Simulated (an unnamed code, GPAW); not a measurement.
# AlP with GLLB-SC from a Python script

These are simulated results from GPAW 26.7.0, not measurements. The cell began as a database structure and was relaxed with r2SCAN in plane waves (unnamed code). All runs are without spin polarisation.

Space group P6_3mc (No. 186), hexagonal; a = 3.867 Å, c = 6.352 Å in the conventional setting, 20.56 Å³ an atom. Al is surrounded by 4 P at 2.37–2.38 Å; P is surrounded by 4 Al at 2.37–2.38 Å.

GLLB-SC is a model potential. Its fundamental gap is the Kohn-Sham gap plus a derivative discontinuity, which the script evaluates at the band edges among the listed k points. Its total energy isn't variational and serves nothing here.

Input script:

```python
import json
from ase import Atoms
from gpaw import GPAW, PW, FermiDirac

atoms = Atoms(['Al', 'Al', 'P', 'P'],
              cell=[[3.866628, -0.0, 0.0], [-1.933314, 3.348598, -0.0], [0.0, -0.0, 6.35185]],
              scaled_positions=[[0.333333, 0.666667, 0.000159], [0.666667, 0.333333, 0.500159], [0.333333, 0.666667, 0.374841], [0.666667, 0.333333, 0.874841]],
              pbc=True)
calc = GPAW(mode=PW(400), xc='GLLBSC', kpts={'size': (6, 6, 4), 'gamma': True},
            occupations=FermiDirac(0.02), maxiter=100, legacy_gpaw=True, txt='gpaw.txt')
atoms.calc = calc
res = {'energy': atoms.get_potential_energy(force_consistent=True)}
res['electrons'] = calc.get_number_of_electrons()
res['k'] = calc.get_ibz_k_points().tolist()
res['levels'] = [calc.get_eigenvalues(kpt=i).tolist() for i in range(len(res['k']))]
points = [[0.0, 0.0, 0.0], [0.5, 0.0, 0.0], [0.333333, 0.333333, 0.0], [0.0, 0.0, 0.5], [0.5, 0.0, 0.5], [0.333333, 0.333333, 0.5], [0.0, 0.5, 0.0]]
bands = calc.fixed_density(kpts=points, symmetry='off', nbands=round(res['electrons']) // 2 + 6, convergence={'bands': -2}, txt='bands.txt')
res['points'] = [bands.get_eigenvalues(kpt=i).tolist() for i in range(len(points))]
homo, lumo = bands.get_homo_lumo()
potential = calc.hamiltonian.xc.response.calculate_discontinuity_potential(homo, lumo)
res['discontinuity'] = bands.hamiltonian.xc.response.calculate_discontinuity(potential)
json.dump(res, open('results.json', 'w'))
print('free energy (eV):', round(res['energy'], 5))
```

Command: `python run.py`.

The log gpaw.txt, trimmed of paths, versions and times, then the last line on the terminal. An iter line gives the energy in eV and the logarithms of the changes of orbitals (plane waves alone) and density (c: converged):

```
___ ___ ___ _ _ _
 |   |   |_  | | | |

 | | | | | . | | | |

 |__ |  _|___|_____|  26.7.0
 |___|_|

Input parameters:
  kpts: {gamma: True,
         size: (6, 6, 4)}
  maxiter: 100
  mode: {ecut: 400.0,
         name: pw}
  occupations: {fixmagmom: False,
                name: fermi-dirac,
                width: 0.02}
  xc: GLLBSC

System changes: positions, numbers, cell, pbc, initial_charges, initial_magmoms

Initialize ...

species:
  Al:
    name:    Aluminium
    Z:       13.0
    valence: 3
    core:    10
    charge:  0.0  # [|e|]
    compensation charges:
      type: gauss
      rc: 0.34  # [Å]
      lmax: 2
    cutoffs:
      filter: 1.91  # [Å]
      core: 2.36  # [Å]
    projectors
    | kind |    occ | energy [eV] | rcut [Å] |

    |------|--------|-------------|----------|

    |   3s |  2.000 |      -7.950 |    1.085 |

    |   3p |  1.000 |      -3.225 |    1.085 |

    |    s |        |      19.261 |    1.085 |

    |    p |        |      23.986 |    1.085 |

    |    d |        |       0.000 |    1.085 |

    Using partial waves for Al as LCAO basis

  P:
    name:    Phosphorus
    Z:       15.0
    valence: 5
    core:    10
    charge:  0.0  # [|e|]
    compensation charges:
      type: gauss
      rc: 0.30  # [Å]
      lmax: 2
    cutoffs:
      filter: 1.69  # [Å]
      core: 1.81  # [Å]
    projectors
    | kind |    occ | energy [eV] | rcut [Å] |

    |------|--------|-------------|----------|

    |   3s |  2.000 |     -16.108 |    0.953 |

    |   3p |  3.000 |      -7.835 |    0.953 |

    |    s |        |      11.103 |    0.953 |

    |    p |        |      19.376 |    0.953 |

    |    d |        |       0.000 |    0.953 |

    Using partial waves for P as LCAO basis

Reference energy: -31752.056403  # eV

Spin-paired calculation

Convergence criteria:
 Maximum [total energy] change in last 3 cyles: 0.0005 eV / valence electron
 Maximum integral of absolute [dens]ity change: 0.0001 electrons / valence electron
 Maximum integral of absolute [eigenst]ate change: 4e-08 eV^2 / valence electron
 Maximum number of scf [iter]ations: 100
 (Square brackets indicate name in SCF output, whereas a 'c' in
 the SCF output indicates the quantity has converged.)

Symmetries present (total): 1

  ( 1  0  0)
  ( 0  1  0)
  ( 0  0  1)

144 k-points: 6 x 6 x 4 Monkhorst-Pack grid + [1/12,1/12,1/8]
76 k-points in the irreducible part of the Brillouin zone
       k-points in crystal coordinates                weights
   0:     0.00000000    0.00000000    0.00000000          1/144
   1:     0.00000000    0.00000000    0.25000000          2/144
   2:     0.00000000    0.00000000    0.50000000          1/144
   3:     0.00000000    0.16666667   -0.25000000          2/144
   4:     0.00000000    0.16666667    0.00000000          2/144
   5:     0.00000000    0.16666667    0.25000000          2/144
   6:     0.00000000    0.16666667    0.50000000          2/144
   7:     0.00000000    0.33333333   -0.25000000          2/144
   8:     0.00000000    0.33333333    0.00000000          2/144
   9:     0.00000000    0.33333333    0.25000000          2/144
          ...
  75:     0.50000000    0.50000000    0.50000000          1/144

Wave functions: Plane wave expansion
  Cutoff energy: 400.000 eV
  Number of coefficients (min, max): 1470, 1521
  Pulay-stress correction: 0.000000 eV/Ang^3 (de/decut=0.000000)
  Using FFTW library
  ScaLapack parameters: grid=1x1, blocksize=None
  Wavefunction extrapolation:
    Improved wavefunction reuse through dual PAW basis

Occupation numbers: Fermi-Dirac:
  width: 0.0200  # eV

Eigensolver
   Davidson(niter=2)

Densities:
  Coarse grid: 18*18*30 grid
  Fine grid: 36*36*60 grid
  Total Charge: 0.000000

Density mixing:
  Method: separate
  Backend: msr1
  Linear mixing parameter: 0.05
  old densities: 10
  Width of damping distribution: 1.1
  Damping of long wavelength oscillations: 20

Hamiltonian:
  XC and Coulomb potentials evaluated on a 36*36*60 grid
  Using the GLLBSC Exchange-Correlation functional
  External potential:
    NoExternalPotential

XC parameters: GLLBSC functional being used consists of
  -----------------------------------------------------------------------
  | Weight | Module     | Description                                   |

  -----------------------------------------------------------------------
  |  1.000 | SCREENING  | GGA_X_PBE_SOL with 2 nearest neighbor stencil |

  |  1.000 | RESPONSE   | eps=0.0500 eV                                 |

  |  1.000 | XC         | GGA_C_PBE_SOL with 2 nearest neighbor stencil |

  -----------------------------------------------------------------------

Total number of cores used: 1

Number of atoms: 4
Number of atomic orbitals: 16
Number of bands in calculation: 14
Number of valence electrons: 16
Bands to converge: occupied

... initialized

Initializing position-dependent things.

Density initialized from atomic densities
Creating initial wave functions:
  14 bands from LCAO basis set
Positions:
   0 Al    -0.000002    2.232400    0.001010    ( 0.0000,  0.0000,  0.0000)
   1 Al     1.933316    1.116198    3.176935    ( 0.0000,  0.0000,  0.0000)
   2 P     -0.000002    2.232400    2.380934    ( 0.0000,  0.0000,  0.0000)
   3 P      1.933316    1.116198    5.556859    ( 0.0000,  0.0000,  0.0000)

Unit cell:
           periodic     x           y           z      points  spacing
  1. axis:    yes    3.866628   -0.000000    0.000000    18     0.1860
  2. axis:    yes   -1.933314    3.348598   -0.000000    18     0.1860
  3. axis:    yes    0.000000   -0.000000    6.351850    30     0.2117

  Lengths:   3.866628   3.866628   6.351850
  Angles:   90.000000  90.000000 120.000001

Effective grid spacing dv^(1/3) = 0.2038

iter:   1   -23.092964
iter:   2   -23.646268   -1.34  -0.70
iter:   3   -22.569497   -0.80  -0.69
iter:   4   -22.283855   -2.49  -0.93
iter:   5   -22.061563   -1.44  -1.11
iter:   6   -21.958720   -2.37  -1.34
iter:   7   -21.944770   -3.71  -1.78
iter:   8   -21.915527   -3.51  -1.83
iter:   9   -21.910091   -4.84  -2.69
iter:  10   -21.910745c  -6.40  -3.08
iter:  11   -21.911214c  -6.04  -3.28
iter:  12   -21.911123c  -7.31  -4.63c
iter:  13   -21.911090c  -8.35c -4.91c

Converged after 13 iterations.

Energy contributions relative to reference atoms: (reference = -31752.056403)

Kinetic:        +51.092019
Potential:      -44.710879
External:        +0.000000
XC:             -28.305462
Entropy (-ST):   +0.000000
Local:           +0.013232
SIC:             +0.000000
--------------------------
Free energy:    -21.911090
Extrapolated:   -21.911090

GLLBSC response reference energy: 3.50646 eV (from HOMO)

Showing only first 2 kpts
 Kpt  Band  Eigenvalues  Occupancy
  0     6      3.50647    2.00000
  0     7      3.50649    2.00000
  0     8      6.38424    0.00000
  0     9      7.30521    0.00000

  1     6      3.35218    2.00000
  1     7      3.35220    2.00000
  1     8      6.59465    0.00000
  1     9      7.88835    0.00000

Fermi level: 4.73456

Gap: 2.264 eV
Transition (v -> c):
  (s=0, k=0, n=7, [0.00, 0.00, 0.00]) -> (s=0, k=11, n=8, [0.00, 0.50, 0.00])
Direct/indirect transitions are different
Direct gap: 2.878 eV
Transition at: (s=0, k=0, n=7, [0.00, 0.00, 0.00])

free energy (eV): -21.91109
```

The gap in the log is over the mesh alone; results.json adds the listed points. GLLB-SC gives a gap of 3.31 eV (2.264 eV Kohn-Sham over the listed points plus 1.042 eV discontinuity). On the same cell, plane-wave PBE (unnamed code, 12×12×4 k points and the special points) gives a gap of 1.95 eV and r2SCAN a gap of 2.30 eV; on shared hosts these took about 9.1 and 21 core-seconds on the 4-atom cell. Semilocal gaps usually lie below measured ones.
